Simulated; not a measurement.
The cell is a 12-atom cell of CdMoO4 started from a crystallographic database; cell and atoms were relaxed with r2SCAN+rVV10. Space group I4_1/a (No. 88), tetragonal; a = 5.140 Å, c = 11.110 Å in the conventional setting, 12.23 Å³ an atom. Around Cd lie 8 O at 2.38–2.40 Å; around Mo lie 4 O at 1.78 Å; around O lie 1 Mo at 1.78 Å and 2 Cd at 2.38–2.40 Å.

```cif
data_structure
_symmetry_space_group_name_H-M 'I4_1/a:1'
_symmetry_Int_Tables_number 88
_cell_length_a 5.1400
_cell_length_b 5.1400
_cell_length_c 11.1098
_cell_angle_alpha 90.000
_cell_angle_beta 90.000
_cell_angle_gamma 90.000
_cell_volume 293.52
loop_
_atom_site_label
_atom_site_type_symbol
_atom_site_symmetry_multiplicity
_atom_site_Wyckoff_symbol
_atom_site_fract_x
_atom_site_fract_y
_atom_site_fract_z
_atom_site_occupancy
Cd1 Cd 4 a 0.00000 0.50000 0.25000 1
Mo1 Mo 4 b 0.50000 0.00000 0.25000 1
O1 O 16 f 0.74387 0.84133 0.16300 1
```

3 runs of the program on this cell differ in the functional (and in the settings that go with it). Levels are in eV from each run's valence top; v1 is the last filled band, c1 the first empty one.

Run A, mean stress +1.5 GPa (compression positive):

| point | v2 | v1 | c1 | c2 |
| --- | --- | --- | --- | --- |
| Γ | -0.01 | -0.01 | 2.84 | 3.98 |
| X | -0.53 | -0.53 | 4.17 | 4.17 |
| P | -0.57 | -0.57 | 4.17 | 4.17 |

Run B, mean stress -0.6 GPa (compression positive):

| point | v2 | v1 | c1 | c2 |
| --- | --- | --- | --- | --- |
| Γ | -0.01 | -0.01 | 3.84 | 5.03 |
| X | -0.53 | -0.53 | 5.27 | 5.27 |
| P | -0.60 | -0.60 | 5.27 | 5.27 |

Run C, mean stress -0.8 GPa (compression positive):

| point | v2 | v1 | c1 | c2 |
| --- | --- | --- | --- | --- |
| Γ | -0.01 | -0.01 | 4.60 | 5.80 |
| X | -0.53 | -0.53 | 6.04 | 6.04 |
| P | -0.60 | -0.60 | 6.04 | 6.04 |

Q: Match the runs to r2SCAN, HSE06, PBE0.

A: A is r2SCAN, B is HSE06, C is PBE0. In order of the gap: r2SCAN 2.82, HSE06 3.82, PBE0 4.57 eV.

Calculated for a static, non-magnetic cell.

Spin-orbit coupling is left out.

The program warns that its thresholds are loose for a hybrid's stress.

The meshes of the hybrids are coarse, so their gaps aren't converged to the digits shown.

Time and hardware: 6 timed runs behind this (inputs of 12 atoms) needed 19 s to 4.4 min of wall time each (median 65 s), on 4 threads of Arm Neoverse V1. Among them: PBE band structure, 19 s; r2SCAN single point, 36 s; r2SCAN+rVV10 relaxation, 80 s; HSE06 single point, 4.4 min; PBE0 single point, 4.4 min. Launch command: `dft run input.yaml --threads 4 --pin off --max-ram 7372MiB --backend cpu --events-out ev --progress --plain --runs-dir out`. The times give a sense of scale, and aren't a controlled comparison. The hosts were shared, and the program was a development build.
